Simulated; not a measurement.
**Property card for Rb2S**

All numbers below come from DFT r2SCAN, scalar-relativistic, plane waves, PAW.

Settings: cutoff 500 eV, Γ-centred mesh 4×6×4 on the computed 12-atom cell, Gaussian smearing of 0.02 eV; no spin polarisation.

The structure is relaxed at this level of theory with its symmetry kept. Whether it is the stable form of this composition wasn't checked.

```cif
data_structure
_symmetry_space_group_name_H-M 'Pnma'
_symmetry_Int_Tables_number 62
_cell_length_a 8.2878
_cell_length_b 5.1049
_cell_length_c 9.9801
_cell_angle_alpha 90.000
_cell_angle_beta 90.000
_cell_angle_gamma 90.000
_cell_volume 422.24
loop_
_atom_site_label
_atom_site_type_symbol
_atom_site_symmetry_multiplicity
_atom_site_Wyckoff_symbol
_atom_site_fract_x
_atom_site_fract_y
_atom_site_fract_z
_atom_site_occupancy
Rb1 Rb 4 c 0.02295 0.25000 0.82755 1
Rb2 Rb 4 c 0.14725 0.25000 0.42487 1
S1 S 4 c 0.24815 0.25000 0.11015 1
```

Task: Formation energy from the elements' standard states (uncorrected)?

Result: -1.199 eV/atom.

Task: Generalised Kohn–Sham band gap?

Result: 2.58 eV, direct at Γ.

Task: Löwdin character of the top 1 eV of the valence band?

Result: S 3p 89 %.

Task: Löwdin character of the lowest 1 eV of the conduction band?

Result: Rb 5s 64 %, S 3s 15 %, S 3p 9 %, unprojected 6 %.

Task: Electron masses at the edge by Cartesian direction of the standard setting (m_e; degenerate bands sorted by energy; no spin-orbit coupling)?

Result: x: 0.32; y: 0.32; z: 0.31.

Task: Hole masses at the edge by Cartesian direction of the standard setting (m_e; degenerate bands sorted by energy; no spin-orbit coupling)?

Result: x: 4.0; y: 0.95; z: 2.9.

Cost: 3 runs of about 20 core-minutes in all, on Arm Neoverse V1 (shared hosts).